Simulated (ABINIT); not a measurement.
# ZrN (Fm-3m) in ABINIT: reference runs

Aim: a first look at ZrN with PBE, on the cell as given and on a disturbed one.

Everything below comes from runs of ABINIT 10.8.3 (patched build). Logs are shortened: lines on timing, memory, paths and dates and some standing lists are left out, and cuts for length are marked. The log counts tension as positive stress, the text compression.

## Step 1: The crystal as given

It takes space group Fm-3m (No. 225, cubic). Conventional cell: a = 4.600 Å, b = 4.600 Å, c = 4.600 Å, α = 90.00°, β = 90.00°, γ = 90.00°. Zr (site symmetry m-3m) is surrounded by 6 N at 2.30 Å. N (site symmetry m-3m) has 6 Zr at 2.30 Å as nearest neighbours.

## Step 2: Single point, PBE

run.abi reads:

```
# Pseudopotentials
pp_dirpath "./"
pseudos "Zr.GGA_PBE-JTH.xml, N.GGA_PBE-JTH.xml"

# Structure
acell 3*1.0 Angstrom
rprim
     0.0000000000     2.3000000000     2.3000000000
     2.3000000000     0.0000000000     2.3000000000
     2.3000000000     2.3000000000     0.0000000000
ntypat 2
znucl 40 7
natom 2
typat 1 2
xred
     0.5000000000     0.5000000000     0.5000000000
     0.0000000000     0.0000000000     0.0000000000

# Plane-wave basis
ecut 26.0
pawecutdg 48.0

# k points
kptopt 1
ngkpt 10 10 10
nshiftk 1
shiftk 0.0 0.0 0.0

# Exchange and correlation
ixc 11

# Bands and occupations
nband 13
occopt 3
tsmear 0.05 eV

# SCF cycle
nstep 100
tolvrs 1.0e-9

# Output
iomode 3
prtwf 0
prtden 0
prteig 0
prtebands 0
enunit 2
```

Potentials or basis: JTH PAW PBE v2.0.

Launch:

```sh
> abinit run.abi > log 2>&1
```

run.abo:

```text
.Version 10.8.3 of ABINIT
 Symmetries : space group Fm -3 m (#225); Bravais cF (face-center cubic)
================================================================================
 Values of the parameters that define the memory need of the present run
     intxc =       0    ionmov =       0      iscf =      17    lmnmax =      18
     lnmax =       6     mgfft =      30  mpssoang =       3    mqgrid =    3001
     natom =       2  nloc_mem =       2    nspden =       1   nspinor =       1
    nsppol =       1      nsym =      48    n1xccc =       1    ntypat =       2
    occopt =       3   xclevel =       2
       mpw =        1055          nfft =       27000          nkpt =          47
 PAW method is used; the additional fine FFT grid is defined by:
   mgfftf=        40    nfftf =     64000
================================================================================
================================================================================

--------------------------------------------------------------------------------
------------- Echo of variables that govern the present computation ------------
--------------------------------------------------------------------------------
 -outvars: echo values of preprocessed input variables --------
            acell      1.8897261259E+00  1.8897261259E+00  1.8897261259E+00 Bohr
              amu      9.12240000E+01  1.40067400E+01
             ecut      2.60000000E+01 Hartree
           enunit           2
              ixc          11
         kptrlatt       10    0    0      0   10    0      0    0   10
          kptrlen      6.14669553E+01
            natom           2
            nband          13
            ngfft          30      30      30
          ngfftdg          40      40      40
             nkpt          47
            nstep         100
             nsym          48
           ntypat           2
           occopt           3
        pawecutdg      4.80000000E+01 Hartree
         pawxcdev           0
           prtden           0
        prtebands           0
           prteig           0
            prtwf           0
            rprim      0.0000000000E+00  2.3000000000E+00  2.3000000000E+00
                       2.3000000000E+00  0.0000000000E+00  2.3000000000E+00
                       2.3000000000E+00  2.3000000000E+00  0.0000000000E+00
          spgroup         225
           tolvrs      1.00000000E-09
           tsmear      1.83746611E-03 Hartree
            typat      1  2
           useylm           1
           xangst      2.3000000000E+00  2.3000000000E+00  2.3000000000E+00
                       0.0000000000E+00  0.0000000000E+00  0.0000000000E+00
            xcart      4.3463700896E+00  4.3463700896E+00  4.3463700896E+00
                       0.0000000000E+00  0.0000000000E+00  0.0000000000E+00
             xred      5.0000000000E-01  5.0000000000E-01  5.0000000000E-01
                       0.0000000000E+00  0.0000000000E+00  0.0000000000E+00
            znucl       40.00000    7.00000

================================================================================

 chkinp: Checking input parameters for consistency.

================================================================================
== DATASET  1 ==================================================================

--- !DatasetInfo
iteration_state: {dtset: 1, }
dimensions: {natom: 2, nkpt: 47, mband: 13, nsppol: 1, nspinor: 1, nspden: 1, mpw: 1055, }
cutoff_energies: {ecut:  26.0, pawecutdg:  48.0, }
electrons: {nelect:   1.70000000E+01, charge:   0.00000000E+00, occopt:   3.00000000E+00, tsmear:   1.83746611E-03, }
meta: {optdriver: 0, ionmov: 0, optcell: 0, iscf: 17, paral_kgb: 0, }
...

 Exchange-correlation functional for the present dataset will be:
  GGA: Perdew-Burke-Ernzerhof functional - ixc=11
  J.P.Perdew, K.Burke, M.Ernzerhof, PRL 77, 3865 (1996)

 Real(R)+Recip(G) space primitive vectors, cartesian coordinates (Bohr,Bohr^-1):
 R(1)=  0.0000000  4.3463701  4.3463701  G(1)= -0.1150385  0.1150385  0.1150385
 R(2)=  4.3463701  0.0000000  4.3463701  G(2)=  0.1150385 -0.1150385  0.1150385
 R(3)=  4.3463701  4.3463701  0.0000000  G(3)=  0.1150385  0.1150385 -0.1150385
 Unit cell volume ucvol=  1.6421397E+02 bohr^3
 Angles (23,13,12)=  6.00000000E+01  6.00000000E+01  6.00000000E+01 degrees

 Coarse grid specifications (used for wave-functions):

 getcut: wavevector=  0.0000  0.0000  0.0000  ngfft=  30  30  30
         ecut(hartree)=     26.000   => boxcut(ratio)=   2.12868

 Fine grid specifications (used for densities):

 getcut: wavevector=  0.0000  0.0000  0.0000  ngfft=  40  40  40
         ecut(hartree)=     48.000   => boxcut(ratio)=   2.08657

--- Pseudopotential description ------------------------------------------------
- pspini: atom type   1  psp file is ./Zr.GGA_PBE-JTH.xml
 Pseudopotential format is: paw10
 basis_size (lnmax)=  6 (lmn_size= 18), orbitals=   0   0   1   1   2   2
 Spheres core radius: rc_sph= 2.22030268
 Shapefunction is BESSEL type: shapef(r,l)=aa(1,l)*jl(q(1,l)*r)+aa(2,l)*jl(q(2,l)*r)
 Radius for shape functions =  2.22030268
 Compensation charge density is not taken into account in XC energy/potential

- pspini: atom type   2  psp file is ./N.GGA_PBE-JTH.xml
 Pseudopotential format is: paw10
 basis_size (lnmax)=  4 (lmn_size=  8), orbitals=   0   0   1   1
 Spheres core radius: rc_sph= 1.20497474
 Shapefunction is SIN type: shapef(r)=[sin(pi*r/rshp)/(pi*r/rshp)]**2
 Radius for shape functions =  1.00243812
 Compensation charge density is not taken into account in XC energy/potential

   3.17775973E+02                                ecore*ucvol(ha*bohr**3)
--------------------------------------------------------------------------------

[... 7 lines left out ...]

     iter   Etot(hartree)      deltaE(h)  residm     nres2
 ETOT  1  -57.652751260928    -5.765E+01 3.642E-01 4.427E+01
 ETOT  2  -57.697284427483    -4.453E-02 9.795E-02 2.525E+01
 ETOT  3  -57.667984335304     2.930E-02 2.954E-03 9.971E-01
 ETOT  4  -57.668858197149    -8.739E-04 1.503E-03 2.034E-01
 ETOT  5  -57.668433783714     4.244E-04 3.077E-04 5.756E-03
 ETOT  6  -57.668447449663    -1.367E-05 6.125E-04 1.042E-03
 ETOT  7  -57.668447010030     4.396E-07 1.857E-04 2.157E-05
 ETOT  8  -57.668447001994     8.035E-09 5.696E-04 1.482E-06
 ETOT  9  -57.668447000762     1.233E-09 1.419E-04 1.830E-07
 ETOT 10  -57.668447000636     1.261E-10 3.579E-04 6.332E-08
 ETOT 11  -57.668447000566     6.993E-11 8.067E-05 2.501E-09
 ETOT 12  -57.668447000566    -3.979E-13 1.967E-04 4.817E-10

 At SCF step   12       nres2   =  4.82E-10 < tolvrs=  1.00E-09 =>converged.

 Cartesian components of stress tensor (hartree/bohr^3)
  sigma(1 1)=  3.74529071E-05  sigma(3 2)=  0.00000000E+00
  sigma(2 2)=  3.74529071E-05  sigma(3 1)=  0.00000000E+00
  sigma(3 3)=  3.74529071E-05  sigma(2 1)=  0.00000000E+00

--- !ResultsGS
iteration_state: {dtset: 1, }
comment   : Summary of ground state results
lattice_vectors:
- [  0.0000000,   4.3463701,   4.3463701, ]
- [  4.3463701,   0.0000000,   4.3463701, ]
- [  4.3463701,   4.3463701,   0.0000000, ]
lattice_lengths: [   6.14670,    6.14670,    6.14670, ]
lattice_angles: [ 60.000,  60.000,  60.000, ] # degrees, (23, 13, 12)
lattice_volume:   1.6421397E+02
convergence: {deltae: -3.979E-13, res2:  4.817E-10, residm:  1.967E-04, diffor: null, }
etotal    :  -5.76684470E+01
entropy   :   0.00000000E+00
fermie    :   5.25128377E-01
cartesian_stress_tensor: # hartree/bohr^3
- [  3.74529071E-05,   0.00000000E+00,   0.00000000E+00, ]
- [  0.00000000E+00,   3.74529071E-05,   0.00000000E+00, ]
- [  0.00000000E+00,   0.00000000E+00,   3.74529071E-05, ]
pressure_GPa:  -1.1019E+00
xred      :
- [  5.0000E-01,   5.0000E-01,   5.0000E-01, Zr]
- [  0.0000E+00,   0.0000E+00,   0.0000E+00,  N]
cartesian_forces: # hartree/bohr
- [ -0.00000000E+00,  -0.00000000E+00,  -0.00000000E+00, ]
[... 5 lines left out ...]
 ------------------------------------------------
 Atom  Sphere_radius  Integrated_density
    1        2.22030          9.06807899
    2        1.20497          2.56909336

================================================================================

 ----iterations are completed or convergence reached----

 Mean square residual over all n,k,spin=   42.292E-08; max=  19.670E-05
 reduced coordinates (array xred) for    2 atoms
       0.500000000000      0.500000000000      0.500000000000
       0.000000000000      0.000000000000      0.000000000000
 rms dE/dt=  0.0000E+00; max dE/dt=  0.0000E+00; dE/dt below (all hartree)
    1       0.000000000000      0.000000000000      0.000000000000
    2       0.000000000000      0.000000000000      0.000000000000

 cartesian coordinates (angstrom) at end:
    1      2.30000000000000     2.30000000000000     2.30000000000000
    2      0.00000000000000     0.00000000000000     0.00000000000000

 cartesian forces (hartree/bohr) at end:
[... 6 lines left out ...]
    2     -0.00000000000000    -0.00000000000000    -0.00000000000000
 frms,max,avg= 0.0000000E+00 0.0000000E+00   0.000E+00  0.000E+00  0.000E+00 e/A
 length scales=  1.889726125908  1.889726125908  1.889726125908 bohr
              =  1.000000000000  1.000000000000  1.000000000000 angstroms
 Fermi (or HOMO) energy (hartree) =   0.52513   Average Vxc (hartree)=  -0.45994
 Eigenvalues (hartree) for nkpt=  47  k points:
 kpt#   1, nband= 13, wtk=  0.00100, kpt=  0.0000  0.0000  0.0000 (reduced coord)
  -1.29963   -0.47763   -0.47763   -0.47763   -0.07316    0.42643    0.42643    0.42643
   0.50940    0.50940    0.50940    0.58112    0.58112
      occupation numbers for kpt#   1
   2.00000    2.00000    2.00000    2.00000    2.00000    2.00000    2.00000    2.00000
   1.99962    1.99962    1.99962    0.00000    0.00000
 prteigrs : prtvol=0 or 1, do not print more k-points.

 Fermi (or HOMO) energy (eV) =  14.28947   Average Vxc (eV)= -12.51556
 Eigenvalues (   eV  ) for nkpt=  47  k points:
 kpt#   1, nband= 13, wtk=  0.00100, kpt=  0.0000  0.0000  0.0000 (reduced coord)
 -35.36462  -12.99702  -12.99702  -12.99702   -1.99071   11.60385   11.60385   11.60385
  13.86147   13.86147   13.86147   15.81311   15.81311
 prteigrs : prtvol=0 or 1, do not print more k-points.

--- !EnergyTerms
iteration_state     : {dtset: 1, }
comment             : Components of total free energy in Hartree
kinetic             :  1.81121859286951E+01
hartree             :  7.33666657813410E+00
xc                  : -9.53649211798024E+00
Ewald energy        : -5.20899979776452E+01
psp_core            :  1.93513358990369E+00
local_psp           : -3.55926225727267E+01
PAW spherical_terms :  1.21669171212613E+01
internal            : -5.76682094503580E+01
'-kT*entropy'       : -2.34586061637616E-04
total_energy        : -5.76684440364196E+01
total_energy_eV     : -1.56923830487975E+03
...

--- !EnergyTermsDC
iteration_state     : {dtset: 1, }
comment             : '"Double-counting" decomposition of free energy'
band_energy         : -3.09635552632352E+00
Ewald energy        : -5.20899979776452E+01
psp_core            :  1.93513358990369E+00
xc_dc               : -5.92133606828124E+00
PAW spherical_terms :  1.50434356784167E+00
internal            : -5.76682124145046E+01
'-kT*entropy'       : -2.34586061637616E-04
total_energy_dc     : -5.76684470005662E+01
total_energy_dc_eV  : -1.56923838553829E+03
...

--- !EnergyTermsWithPAWCore
iteration_state     : {dtset: 1, }
comment             : 'Components of total free energy, including PAW core contributions'
Total energy        : -3.65368807272048E+03
Total energy DC     : -3.65368807568463E+03
Total energy (eV)   : -9.94219173691310E+04
Total energy DC (eV): -9.94219174497895E+04
...

 Cartesian components of stress tensor (hartree/bohr^3)
  sigma(1 1)=  3.74529071E-05  sigma(3 2)=  0.00000000E+00
  sigma(2 2)=  3.74529071E-05  sigma(3 1)=  0.00000000E+00
  sigma(3 3)=  3.74529071E-05  sigma(2 1)=  0.00000000E+00

-Cartesian components of stress tensor (GPa)         [Pressure= -1.1019E+00 GPa]
- sigma(1 1)=  1.10190257E+00  sigma(3 2)=  0.00000000E+00
- sigma(2 2)=  1.10190257E+00  sigma(3 1)=  0.00000000E+00
- sigma(3 3)=  1.10190257E+00  sigma(2 1)=  0.00000000E+00

== END DATASET(S) ==============================================================
================================================================================

 -outvars: echo values of variables after computation  --------
            acell      1.8897261259E+00  1.8897261259E+00  1.8897261259E+00 Bohr
           etotal     -5.7668447001E+01
            fcart     -0.0000000000E+00 -0.0000000000E+00 -0.0000000000E+00
                      -0.0000000000E+00 -0.0000000000E+00 -0.0000000000E+00
            rprim      0.0000000000E+00  2.3000000000E+00  2.3000000000E+00
                       2.3000000000E+00  0.0000000000E+00  2.3000000000E+00
                       2.3000000000E+00  2.3000000000E+00  0.0000000000E+00
           strten      3.7452907130E-05  3.7452907130E-05  3.7452907130E-05
                       0.0000000000E+00  0.0000000000E+00  0.0000000000E+00
           xangst      2.3000000000E+00  2.3000000000E+00  2.3000000000E+00
                       0.0000000000E+00  0.0000000000E+00  0.0000000000E+00
             xred      5.0000000000E-01  5.0000000000E-01  5.0000000000E-01
                       0.0000000000E+00  0.0000000000E+00  0.0000000000E+00
 Calculation completed.
```

Wall time 24 s (1 thread of Arm Neoverse V1, shared host); peak memory 0.12 GiB.

Results:

* Free energy: -1569.2384 eV
* Pressure: -1.1 GPa
* Band gap on the k mesh: none (metal or under the smearing width)
* Valence electrons inside the program's atomic spheres: Zr 9.07; N 2.57

Levels at points of the mesh, in eV from the Fermi level:
```csv
k point,band 6,band 7,band 8,band 9,band 10,band 11,band 12,band 13
"(0.00, 0.00, 0.00)",-2.69,-2.69,-2.69,-0.43,-0.43,-0.43,1.52,1.52
"(0.50, 0.00, 0.00)",-7.65,-5.68,-5.68,2.94,3.01,3.01,4.66,7.57
"(0.50, 0.50, 0.00)",-4.61,-3.47,-3.20,-3.20,3.29,4.44,4.44,4.81
```

[end of part 1 of 2]
